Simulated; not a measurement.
# AlNi as a strained film

These are results of DFT PBEsol, scalar-relativistic, plane waves, PAW, not measurements. Settings: 420 eV cutoff, 18×18×18 k-mesh, Gaussian smearing of 0.10 eV, no spin polarisation.

Starting point, cell and atoms relaxed:

```xyz
2
Lattice="2.8624 0.0000 0.0000 0.0000 2.8624 0.0000 0.0000 0.0000 2.8624" Properties=species:S:1:pos:R:3 pbc="T T T"
Al    1.4312    1.4312    1.4312
Ni    0.0000    0.0000    0.0000
```

The a-b plane is strained alike in both directions, as on a substrate, while c and the atoms relax within the symmetry that the strain leaves. Stress is positive in compression; energies are free energies at the smearing used, per atom. In a metal the modulus and the response of c depend on the k mesh and the smearing, and in simple metals such as Al they can be off by tens of per cent.

```csv
strain (%),c (Å),σ in plane (GPa),ΔE (meV/atom)
-4.5,3.0667,7.16,24.38
-3.0,2.9916,4.89,10.89
-1.5,2.9236,2.45,2.65
+0.0,2.8624,-0.02,0.00
+1.5,2.8109,-2.88,2.99
+3.0,2.7669,-5.83,12.60
+4.5,2.7269,-8.63,28.35
```

Get the biaxial modulus twice, from the stresses and from the energies of the innermost pair.

From stress: M = −Δσ/Δε = (2.45 − (-2.88)) / 0.030 = 177 GPa. Two in-plane directions each store σε/2, so the energy density is Mε²: M = (mean ΔE)/(V ε²) = 2.82 meV / (11.726 Å³ × 0.015²) × 0.16022 GPa Å³/meV = 171 GPa. The two differ by 4 %: energies of a few meV carry noise.

How well does Mε², with M from the stresses, predict the outermost points?

26.3 meV predicted against 24.4 computed at -4.5 %; 26.3 meV predicted against 28.4 computed at +4.5 %. Stretching costs more than compression here, the less common case.

How does c respond, and up to what thickness can a film with 1 % or 2 % misfit stay coherent on a thick substrate?

c answers with ε_c = −1.31 ε. In an isotropic solid that ratio is 2ν/(1 − ν), so ν = r/(2 + r) = 0.40. A film of thickness h stores Mε²h per area, 17.7 mJ/m² per nm at 1 %. The Matthews–Blakeslee balance for pure edge misfit dislocations, h = b/(8πf(1 + ν)) × (ln(h/b) + 1), with b taken as the in-plane vector a = 2.86 Å, solved by iteration, gives 2.6 nm at f = 1 % and 0.9 nm at 2 %. This is an isotropic estimate in which the moduli cancel; the real Burgers vector, glide system, anisotropy and slow kinetics can shift it by a factor of a few, mostly upward.

Wall-clock times with 2 atoms in the input, where recorded: PBEsol single point, 3.2 s; PBEsol cell relaxation (6 runs), 44 to 75 s each. They ran on one thread of Arm Neoverse V2. Launch command: `dft run input.yaml --threads 1 --pin off --max-ram 2560MiB --backend cpu --events-out ev --progress --plain --runs-dir out`. This isn't a like-for-like benchmark. The hosts were shared with other jobs. The program was a development build.
